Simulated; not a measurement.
Debugging an equation of state with a fit of Ti, space group P6_3/mmc (unnamed code's Python interface).

Notebook, run cell by cell (the value of a cell's last expression is shown):

```python
import dft as az
import numpy as np

FUNCTIONAL = "pbe"
SMEARING = "mp1"
KMESH = (11, 11, 6)
```

```python
vectors0 = np.array([
    [2.95, 0.0, 0.0],
    [-1.475, 2.55477, 0.0],
    [0.0, 0.0, 4.68],
])
sites = [
    ("Ti", (1 / 3, 2 / 3, 0.25)),
    ("Ti", (2 / 3, 1 / 3, 0.75)),
]
```

```python
def build(cell):
    crystal = az.Crystal(lattice=az.Lattice.of(cell))
    for symbol, position in sites:
        crystal = crystal.atom(symbol, position)
    return crystal
```

```python
# scale the volume, keep shape and fractions
volumes, energies = [], []
for scale in np.linspace(0.88, 1.12, 7):
    cell = vectors0 * scale ** (1 / 3)
    model = (
        build(cell).calculation()
        .functional(FUNCTIONAL)
        .basis(38 * az.Ry)
        .occupations(SMEARING)
        .kpoints(*KMESH)
    )
    r = model.run().report
    volumes.append(abs(np.linalg.det(cell)) / len(sites))
    energies.append(r["free_energy_ev"] / len(sites))
    print(f"V = {volumes[-1]:8.4f} A^3/atom  F = {energies[-1]:.5f} eV/atom")
```

    Traceback (most recent call last):
      File "<cell 4>", line 9, in <module>
        .occupations(SMEARING)
         ~~~~~~~~~~~^^^^^^^^^^
      ...
    dft.errors.InputError: .occupations('mp1'): not one of fermi_dirac, gaussian, methfessel_paxton, cold, fixed, tetrahedron, tetrahedron_uncorrected, explicit  [scf.occupations.method]

What is wrong, and how is it mended?

The fault: the smearing's name isn't one that the program knows. Mended:

```diff
--- before
+++ after
@@
 FUNCTIONAL = "pbe"
-SMEARING = "mp1"
+SMEARING = "cold"
+SIGMA = 0.1
 KMESH = (11, 11, 6)
@@
         .basis(38 * az.Ry)
-        .occupations(SMEARING)
+        .occupations(SMEARING, width=SIGMA)
         .kpoints(*KMESH)
```

Run as a notebook:

**Cell 1**
```python
import dft as az
import numpy as np

FUNCTIONAL = "pbe"
SMEARING = "cold"
SIGMA = 0.1
KMESH = (11, 11, 6)
```

**Cell 2**
```python
vectors0 = np.array([
    [2.95, 0.0, 0.0],
    [-1.475, 2.55477, 0.0],
    [0.0, 0.0, 4.68],
])
sites = [
    ("Ti", (1 / 3, 2 / 3, 0.25)),
    ("Ti", (2 / 3, 1 / 3, 0.75)),
]
```

**Cell 3**
```python
def build(cell):
    crystal = az.Crystal(lattice=az.Lattice.of(cell))
    for symbol, position in sites:
        crystal = crystal.atom(symbol, position)
    return crystal
```

**Cell 4**
```python
# scale the volume, keep shape and fractions
volumes, energies = [], []
for scale in np.linspace(0.88, 1.12, 7):
    cell = vectors0 * scale ** (1 / 3)
    model = (
        build(cell).calculation()
        .functional(FUNCTIONAL)
        .basis(38 * az.Ry)
        .occupations(SMEARING, width=SIGMA)
        .kpoints(*KMESH)
    )
    r = model.run().report
    volumes.append(abs(np.linalg.det(cell)) / len(sites))
    energies.append(r["free_energy_ev"] / len(sites))
    print(f"V = {volumes[-1]:8.4f} A^3/atom  F = {energies[-1]:.5f} eV/atom")
```
Output:
```text
DeckWarning: crystal.lattice, of which some number shows no typed digit to judge by, misses the space group found at crystal.symmetry.tolerance 1.0e-5 by more than rounding, which is why this is a warning: the operation that it misses by the most changes a [...]
V =  15.5193 A^3/atom  F = -2499.58407 eV/atom
V =  16.2247 A^3/atom  F = -2499.63671 eV/atom
V =  16.9302 A^3/atom  F = -2499.66231 eV/atom
V =  17.6356 A^3/atom  F = -2499.66553 eV/atom
V =  18.3410 A^3/atom  F = -2499.65016 eV/atom
V =  19.0464 A^3/atom  F = -2499.61927 eV/atom
V =  19.7518 A^3/atom  F = -2499.57547 eV/atom
```

**Cell 5**
```python
# third-order Birch-Murnaghan: a cubic in V^(-2/3)
x = np.array(volumes) ** (-2 / 3)
poly = np.polynomial.Polynomial.fit(x, energies, 3).convert()
roots = poly.deriv().roots()
x0 = min((r.real for r in roots if abs(r.imag) < 1e-9 and poly.deriv(2)(r.real) > 0), key=lambda r: abs(r - x.mean()))
v0 = x0 ** -1.5
b0 = 4 / 9 * poly.deriv(2)(x0) * v0 ** (-7 / 3) * 160.21766
b1 = 4 + 2 / 3 * x0 * poly.deriv(3)(x0) / poly.deriv(2)(x0)
print(f"V0 = {v0:.4f} A^3/atom, B0 = {b0:.1f} GPa, dB/dP = {b1:.2f}")
```
Output:
```text
V0 = 17.3907 A^3/atom, B0 = 110.8 GPa, dB/dP = 3.55
```

Absolute energies stand on the zero of these potentials, so only differences at equal settings mean something. Shape and fractional positions are held along the curve, so the bulk modulus is an upper value where they are free to relax, by a factor of two or more in layered or hydrogen-bonded cells. The mesh is modest for a metal, so energies can be off by several to tens of meV an atom and pressures by half a GPa or more; differences at equal mesh fare better. Warnings are shown shortened and without file and line. The whole script took 12 s on 1 thread of Arm Neoverse V1 (shared host), peak memory 0.4 GiB.
